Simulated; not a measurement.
# What a change of settings does to a run on HfCo

The cell comes from COD entry 1525530, which wasn't checked; take it as a given geometry. The listed cell was then made from it by scaling, straining or moving an atom.

First run: DFT, r2SCAN, PAW with the program's default frozen-core files, scalar-relativistic.

Command: `dft run input.yaml --threads 1 --pin off --max-ram 3072MiB --backend cpu --events-out ev --progress --plain --runs-dir out` The run took 2.4 min on 1 thread of Arm Neoverse V1, on a shared host.

```yaml
crystal:
  lattice:
    - [3.2462183372, 0.0, 0.0]
    - [0.0, 3.2462183372, 0.0]
    - [0.0, 0.0, 3.2462183372]
  atoms:
    - { symbol: Hf, position: [0.5, 0.5, 0.5] }
    - { symbol: Co, position: [0.0, 0.0, 0.0], spin: 2.0 }
magnetization:
  spin_polarized: true
kpoints:
  mp_grid: { grid: [10, 10, 10] }
scf:
  occupations: { method: fermi_dirac, width: 0.05 }
hamiltonian:
  xc: r2scan
  pseudopotentials: { kind: paw }
output:
  forces: true
  stress: true
  efg: { contact_densities: true }
  write_density: true
  write_potential: true
  elf: true
  volumetric_format: npy
relax:
  f_tol: 0.005
  max_steps: 80
  cell: {}
```

Result: converged; relaxed volume 15.933 Å³/atom; moment 0.96 μB; 105 SCF iterations in all.

No spin–orbit coupling, which matters for the heavy atoms here.

The input is then changed:

```diff
@@ -14,5 +14,5 @@
   occupations: { method: fermi_dirac, width: 0.05 }
 hamiltonian:
-  xc: r2scan
+  xc: rpbe
   pseudopotentials: { kind: paw }
 output:
@@ -20,11 +20,9 @@
   stress: true
   efg: { contact_densities: true }
-  write_density: true
-  write_potential: true
-  elf: true
-  volumetric_format: npy
 relax:
   f_tol: 0.005
   max_steps: 80
   cell: {}
+basis:
+  ecutwfc: "40.4 Ry"
```

**Question.** What does the second run give?

**Answer.** It converged; relaxed volume 16.333 Å³/atom; moment 0.92 μB; 67 SCF iterations in all.

The results part of its log:

```
basis re-selected at this cell: Δ(F+E_penalty+E_count) = +1.796e-4 eV, ΔP = -0.004 GPa vs the last step (what re-selecting the basis moved, of the pressure what is left beyond the Pulay correction that the steps carried, after the strain that the cell walked since its last selection, with what the two solves' SCF thresholds leave and, on support functions, any second-order correction that the steps lacked; it is no measure of the basis error at this ecutwfc). This SCF's stress stands 2.26e-2 GPa from its target on what of the cell is left free (relax.cell.stress_tol is 5.00e-2 GPa) and its largest allowed force component is 4.34e-30 eV/Å (relax.f_tol is 5.00e-3 eV/Å): within both
SCF converged after 11 iterations
Magnetization: 0.9197 μB (21.9598 up, 21.0402 down)
Absolute magnetization: 1.3366 μB (∫|ρ↑−ρ↓|, with the PAW one-centre terms)
Spin contamination: 0.1027 ħ² per cell (⟨S²⟩ above its minimum at these occupations)
Per-site moments (μB) at R_I (Å): [(-0.08192088099269738, 1.1419582719961572), (1.1255760240856512, 1.1419582719961572)]
Free energy (F): -20865.586495 eV
Harris-Foulkes:  -20865.586495 eV  (|F-HF|=3.64e-12)
Internal energy: -20865.574038 eV  (E = F + TS)
E sigma→0 (E₀):  -20865.580266 eV
Entropy (-TS):   -0.012458 eV (-6.229 meV/atom)
Fermi energy:    20.095649 eV
--- Per-component energies (eV) ---
  E_band       = -186.756213
  E_kinetic    = 877.985239
  E_local      = -7800.483794  (includes V_loc(G=0)·N_el)
  E_nonlocal   = -791.507144
  E_hartree    = 3533.635102
  E_xc         = -459.836982
  E_vxc        = -471.234676  (∫ρ·V_xc dr)
  E_paw        = -8461.675004  (= ΣΔE_a)
  E_vpaw       = 931.213870  (= ΣTr[D̂ρ^β])
  E_aug_tail   = 0.000037  (compensation charges beyond the density's cutoff)
  E_ewald      = -7763.459194
  E_core_change = -0.232297  (= ΣΔE_core)
  E_smearing   = -0.012458  (= −TS)
  E_closure    = -0.000000  (closes the sum)
  Σ components = -20865.586495   (vs F -20865.586495, Δ=0.00e0)
--- Forces (eV/Å), atoms counted from 1 ---
  atom   1  Hf    -0.00000000     0.00000000     0.00000000
  atom   2  Co     0.00000000    -0.00000000    -0.00000000
  max |Σ_I F_I| component: 8.15e-30 eV/Å
--- Stress (GPa, compression-positive) ---
        0.022581       0.000000       0.000000
        0.000000       0.022581      -0.000000
        0.000000      -0.000000       0.022581
  P = ⅓ Tr σ = 0.0226 GPa (0.226 kbar)
--- PAW observables at the nuclei: V_zz in 10²¹ V/m², potentials from the cell's mean, atoms counted from 1 ---
  atom   1  Hf V_zz =    +0.000000   η = 0.0000   by run symmetry: forbidden
            electrostatic potential = -14183.532617 V   contact ρ = 7533098.146483 e/Å³   contact ρ_s (e/Å³): all electrons -0.221561, valence -0.195189
  atom   2  Co V_zz =    -0.000000   η = 0.0000   by run symmetry: forbidden
            electrostatic potential = -3393.914909 V   contact ρ = 114769.374064 e/Å³   contact ρ_s (e/Å³): all electrons +1.971425, valence +4.815947
--- Relaxed structure (4 steps of the walk, 3 accepted, 1 SCFs on fresh bases) ---
  F+E_penalty+E_count = -20865.58649536 eV   max|allowed force component| = 4.339e-30 eV/Å   (the final SCF, on the basis selected at the relaxed cell)
  cell:  # Å, volume = 32.6653 Å³
    - [3.196654136922672, 5.216060266048763e-34, 1.2839532962581572e-34]
    - [3.932106969790606e-34, 3.196654136922672, 0.0]
    - [1.2839532962581572e-34, 0.0, 3.196654136922672]
  atoms:
    - { symbol: Hf, position: [0.5, 0.5, 0.5] }
    - { symbol: Co, position: [-1.1206304003221327e-47, -5.199162985820553e-48, 2.24828669657105e-48] }
```
